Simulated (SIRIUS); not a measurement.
Runs of SIRIUS 7.12.0 on HfTe2. The structure is trigonal, space group P-3m1 (No. 164). Conventional cell: a = 3.992 Å, b = 3.992 Å, c = 7.032 Å, α = 90.00°, β = 90.00°, γ = 120.00°. Hf (site symmetry -3m) is surrounded by 6 Te at 2.89 Å. Te (site symmetry 3m) is surrounded by 3 Hf at 2.89 Å. The cell is a database's computed one.

```tsv
level	potentials or basis	spin	smearing	valence relativity	reference energy of the basis	core relativity	coordinate units	largest force (eV/Å)
PBE	all-electron FP-LAPW (Koelling-Harmon valence), apw+lo standard	off	fermi-dirac 0.05 eV	koelling_harmon	0.19 Ha	dirac	-	0.22
RPBE	all-electron FP-LAPW (ZORA valence), apw+lo standard	collinear, ferromagnetic start	methfessel-paxton 0.05 eV	zora	0.19 Ha	-	lattice	0.33
PBE	all-electron FP-LAPW (ZORA valence), apw+lo standard	off	fermi-dirac 0.05 eV	zora	0.19 Ha	dirac	-	0.22
PBE	all-electron FP-LAPW (no relativity for the valence, core without relativity), apw+lo standard	off	fermi-dirac 0.05 eV	none	0.2 Ha	none	-	(a)
```

Alike in all rows: task band structure; cell as given; k mesh 8 × 8 × 4; cutoff (eV) 164.

Problem. Fill in the values left out.

Solution. (a) 0.60.

Caveats: relativity is left out for the valence states, which matters for the heavier elements (some runs); relativity is left out for the core states (some runs).

Wall-clock times with 3 atoms in the input: PBE band structure (3 runs), 4.7 to 4.8 min each; RPBE band structure, 5.8 min. They ran on one thread of Arm Neoverse V2. This isn't a like-for-like benchmark. The hosts were shared with other jobs.
